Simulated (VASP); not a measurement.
## Ta4Au3: relaxation of the atoms with PBE

Ta4Au3, a slab with vacuum:

```xyz
7
Lattice="2.9136 0.0000 0.0000 0.0000 2.9136 0.0000 0.0000 0.0000 27.2960" Properties=species:S:1:pos:R:3 pbc="T T T"
Ta    1.4568    1.4568    7.5000
Ta    1.4568    1.4568   11.5987
Ta    1.4568    1.4568   15.6973
Ta    1.4568    1.4568   19.7960
Au    0.0000    0.0000    9.5493
Au    0.0000    0.0000   13.6480
Au    0.0000    0.0000   17.7466
```

```json
{
  "Program": "VASP 6.6.1",
  "Task": "relaxation of the atoms",
  "Functional": "PBE",
  "Potentials or basis": "VASP PAW PBE potentials, release 64 (Ta, Au)",
  "Cutoff": "600 eV",
  "k mesh": "7 × 7 × 1",
  "Occupations": "fermi-dirac, width 0.05 eV",
  "Spin": "no spin polarisation",
  "Dipole correction": "yes",
  "Atoms held fixed (from 0)": "[0, 4, 1]",
  "Further INCAR settings": "ALGO = Normal; EDIFF = 1e-07; IBRION = 2; EDIFFG = -0.01; NSW = 40"
}
```

```json
{
 "Energy gained by relaxing": "0.2 meV/atom",
 "Ionic steps": "14",
 "Band gap on the k mesh": "none (metal or under the smearing width)"
}
```

The path:
```
step  energy change (eV)  largest force (eV/Å)  pressure (GPa)
   1              0.0000                0.1095           -2.25
   2             -0.0005                0.1090           -2.23
   3             -0.0007                0.1086           -2.22
   4             -0.0007                0.1087           -2.21
   5             -0.0008                0.1084           -2.22
   6             -0.0010                0.1073           -2.24
   7             -0.0009                0.1052           -2.29
   8             -0.0010                0.1069           -2.26
   9             -0.0011                0.1058           -2.27
  10             -0.0013                0.1031           -2.31
  11             -0.0013                0.0977           -2.38
  12             -0.0013                0.1002           -2.35
  13             -0.0014                0.1011           -2.37
  14             -0.0015                0.1030           -2.41
```

Final structure:
```
CELL_PARAMETERS angstrom
2.91364 0.00000 0.00000
0.00000 2.91364 0.00000
0.00000 0.00000 27.29597
ATOMIC_POSITIONS crystal
Ta 0.50000 0.50000 0.27477
Ta 0.50000 0.50000 0.42492
Ta 0.50000 0.50000 0.57584
Ta 0.50000 0.50000 0.72599
Au 0.00000 0.00000 0.34984
Au 0.00000 0.00000 0.50043
Au 0.00000 0.00000 0.65138
```

Levels at points of the mesh, in eV from the Fermi level:
```tsv
k point	band 23	band 24	band 25	band 26	band 27	band 28	band 29	band 30	band 31
(0.00, 0.00, 0.00)	-1.89	-1.67	-1.51	-0.81	-0.18	-0.16	0.54	1.07	1.51
```

Run time: 10 min on 1 thread of Intel(R) Xeon(R) 6975P-C (Granite Rapids), on a shared host, peak memory 0.41 GiB.

Spin-orbit coupling is left out, which matters for the levels of Au, Ta.
